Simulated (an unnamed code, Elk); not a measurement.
Files that Elk wrote for CuI, in atomic units. The calculation used DFT, PBE, all-electron APW+lo, Dirac cores, scalar-relativistic bands in Elk 11.2.3 with local patches.

```xyz
2
Lattice="0.0000 3.0315 3.0315 3.0315 0.0000 3.0315 3.0315 3.0315 0.0000" Properties=species:S:1:pos:R:3 pbc="T T T"
Cu    4.5473    4.5473    4.5473
I     0.0000    0.0000    0.0000
```

The cell is COD entry 9004456, as deposited and not checked against the literature; nothing was relaxed. It differs from other determinations.

Sampling and basis: a Γ-centred 9×9×9 k mesh, Fermi–Dirac smearing of 0.0272 eV, R·Kmax = 8 on the mean sphere radius, lmax = 10, no spin polarisation; the unnamed code's LAPW agrees with Elk's plain run of this crystal within 0.15 eV in the gap (where the two part, Elk's levels and gaps are left out).

LINENGY.OUT

```
Species : 1 (Cu), atom : 1
 APW functions :
  l = 0, energy derivative = 0 :   0.1500000000    
  l = 1, energy derivative = 0 :   0.1500000000    
  l = 2, energy derivative = 0 :   0.1500000000    
  l = 3, energy derivative = 0 :   0.1500000000    
  l = 4, energy derivative = 0 :   0.1500000000    
  l = 5, energy derivative = 0 :   0.1500000000    
  l = 6, energy derivative = 0 :   0.1500000000    
  l = 7, energy derivative = 0 :   0.1500000000    
  l = 8, energy derivative = 0 :   0.1500000000    
  l = 9, energy derivative = 0 :   0.1500000000    
  l = 10, energy derivative = 0 :   0.1500000000    
 local-orbital functions :
  l.o. = 1, l = 0, energy derivative = 0 :   0.1500000000    
  l.o. = 1, l = 0, energy derivative = 1 :   0.1500000000    
  l.o. = 2, l = 1, energy derivative = 0 :   0.1500000000    
  l.o. = 2, l = 1, energy derivative = 1 :   0.1500000000    
  l.o. = 3, l = 2, energy derivative = 0 :   0.1500000000    
  l.o. = 3, l = 2, energy derivative = 1 :   0.1500000000    
  l.o. = 4, l = 1, energy derivative = 0 :   0.1500000000    
  l.o. = 4, l = 1, energy derivative = 0 :   -2.371150075    
  l.o. = 5, l = 2, energy derivative = 0 :   0.1500000000    
  l.o. = 5, l = 2, energy derivative = 0 :   0.1191770891    
  l.o. = 6, l = 2, energy derivative = 0 :   0.1500000000    
  l.o. = 6, l = 2, energy derivative = 1 :   0.1500000000    
  l.o. = 6, l = 2, energy derivative = 2 :   0.1500000000    
Species : 2 (I), atom : 1
 APW functions :
  l = 0, energy derivative = 0 :   0.1500000000    
  l = 1, energy derivative = 0 :   0.1500000000    
  l = 2, energy derivative = 0 :   0.1500000000    
  l = 3, energy derivative = 0 :   0.1500000000    
  l = 4, energy derivative = 0 :   0.1500000000    
  l = 5, energy derivative = 0 :   0.1500000000    
  l = 6, energy derivative = 0 :   0.1500000000    
  l = 7, energy derivative = 0 :   0.1500000000    
  l = 8, energy derivative = 0 :   0.1500000000    
  l = 9, energy derivative = 0 :   0.1500000000    
  l = 10, energy derivative = 0 :   0.1500000000    
 local-orbital functions :
  l.o. = 1, l = 0, energy derivative = 0 :   0.1500000000    
  l.o. = 1, l = 0, energy derivative = 1 :   0.1500000000    
  l.o. = 2, l = 1, energy derivative = 0 :   0.1500000000    
  l.o. = 2, l = 1, energy derivative = 1 :   0.1500000000    
  l.o. = 3, l = 2, energy derivative = 0 :   0.1500000000    
  l.o. = 3, l = 2, energy derivative = 1 :   0.1500000000    
  l.o. = 4, l = 2, energy derivative = 0 :   0.1500000000    
  l.o. = 4, l = 2, energy derivative = 0 :   -1.519240511    
  l.o. = 5, l = 0, energy derivative = 0 :   0.1500000000    
  l.o. = 5, l = 0, energy derivative = 0 :  -0.8810590753E-01
```

EVALCORE.OUT

```
Species :    1 (Cu), atom :    1
 n =  1, l =  0, k =  1 :   -324.9198313    
 n =  2, l =  0, k =  1 :   -38.76074547    
 n =  2, l =  1, k =  1 :   -33.92011581    
 n =  2, l =  1, k =  2 :   -33.16689722    
 n =  3, l =  0, k =  1 :   -3.936263683    
Species :    2 (I), atom :    1
 n =  1, l =  0, k =  1 :   -1210.974380    
 n =  2, l =  0, k =  1 :   -186.7636715    
 n =  2, l =  1, k =  1 :   -175.2040148    
 n =  2, l =  1, k =  2 :   -164.2253714    
 n =  3, l =  0, k =  1 :   -37.43677561    
 n =  3, l =  1, k =  1 :   -32.65898710    
 n =  3, l =  1, k =  2 :   -30.59285214    
 n =  3, l =  2, k =  2 :   -22.17878549    
 n =  3, l =  2, k =  3 :   -21.74432897    
 n =  4, l =  0, k =  1 :   -6.304457827    
 n =  4, l =  1, k =  1 :   -4.637532650    
 n =  4, l =  1, k =  2 :   -4.235352100
```

**Question.** The reference level, the valence-band top, lies at 0.16119 Ha. How far below it, in eV, is the 2p1/2 level of the first atom?

**Answer.** 927.40 eV.

Wall times with 2 atoms in the input: unnamed code, 27 s on one thread of Arm Neoverse V2. Time covers all that its run computed. The hosts were shared with other jobs. The unnamed code was a development build.
